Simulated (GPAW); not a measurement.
**Mn3Si: relaxation of cell and atoms with PBEsol+D3(BJ)**

The system is Mn3Si.

```
CELL_PARAMETERS angstrom
0.00000 2.86100 2.86100
2.86100 0.00000 2.86100
2.86100 2.86100 0.00000
ATOMIC_POSITIONS crystal
Mn 0.75000 0.75000 0.75000
Mn 0.25000 0.25000 0.25000
Mn 0.50000 0.50000 0.50000
Si 0.00000 0.00000 0.00000
```

* Program: GPAW 26.7.0
* Task: relaxation of cell and atoms
* Functional: PBEsol
* Dispersion: D3(BJ)
* Potentials or basis: PAW data sets generated in the run's folder for this functional
* Cutoff: 600 eV
* Basis: pw
* k mesh: 6 × 6 × 6
* Occupations: fermi-dirac, width 0.05 eV
* Spin: collinear spin, ferromagnetic start
* Starting moments: [4.0, 4.0, 4.0, 0.0] μB
* Maxiter: 150
* Optimizer: BFGS
* Fmax: 0.02 eV/Å
* Max steps: 60
* Convergence: density=1e-05 forces=0.0001

- Relaxed volume: 10.61 Å³/atom
- Relaxed cell: a = 3.915 Å, b = 3.915 Å, c = 3.915 Å, α = 60.00°, β = 60.00°, γ = 60.00°
- Space group after relaxing (to 0.05 Å): Fm-3m (No. 225)
- Energy gained by relaxing: 72.2 meV/atom
- Ionic steps: 5
- Pressure after relaxing: 0.0 GPa
- Band gap on the k mesh: none (metal or under the smearing width)
- Net moment: 1.09 μB per cell
- Site moments: Mn -0.52, +2.07; Si +0.03 μB
- Dispersion energy per atom: -0.397 eV

The path:
```
step  energy change (eV)  largest force (eV/Å)  pressure (GPa)  volume (Å³)
   1              0.0000                0.0000          -19.42        46.84
   2             -0.0798                0.0000          -17.00        46.13
   3             -0.2836                0.0000            2.95        41.95
   4             -0.2889                0.0000           -0.30        42.50
   5             -0.2888                0.0000           -0.01        42.44
```

Final structure:
```
Mn Si
1.0
     0.00000    2.76862    2.76862
     2.76862    0.00000    2.76862
     2.76862    2.76862    0.00000
Mn Si
3 1
Direct
  0.75000 0.75000 0.75000
  0.25000 0.25000 0.25000
  0.50000 0.50000 0.50000
  0.00000 0.00000 0.00000
```

Levels at points of the mesh, in eV from the Fermi level:
Spin up:
```tsv
k point	band 21	band 22	band 23	band 24	band 25	band 26	band 27	band 28	band 29	band 30
(0.00, 0.00, 0.00)	-2.68	0.07	0.07	0.72	0.72	0.72	1.42	1.42	4.47	5.32
(0.50, 0.50, 0.00)	-2.24	-1.98	-0.71	-0.28	-0.28	0.32	0.76	0.99	0.99	1.36
(0.50, 0.50, 0.50)	-1.82	-0.70	-0.70	-0.67	-0.07	-0.07	0.68	0.68	1.01	5.15
```
Spin down:
| k point | band 21 | band 22 | band 23 | band 24 | band 25 | band 26 | band 27 | band 28 |
| --- | --- | --- | --- | --- | --- | --- | --- | --- |
| (0.00, 0.00, 0.00) | -1.69 | 0.26 | 0.26 | 0.26 | 1.08 | 1.08 | 1.74 | 1.74 |
| (0.50, 0.50, 0.00) | -2.18 | -0.65 | -0.65 | 0.05 | 0.15 | 0.94 | 1.01 | 1.47 |
| (0.50, 0.50, 0.50) | -2.04 | -1.14 | -1.14 | -1.06 | 1.01 | 1.01 | 1.57 | 1.61 |

It took 11 min on 1 thread of Arm Neoverse V1 (shared host), peak memory 0.32 GiB.

Caveat: each step starts from the last one's moments, so a moment once lost doesn't come back; the real-space grid changes only in steps as the cell moves; pairwise dispersion overbinds metals, which lowers pressure and volume.
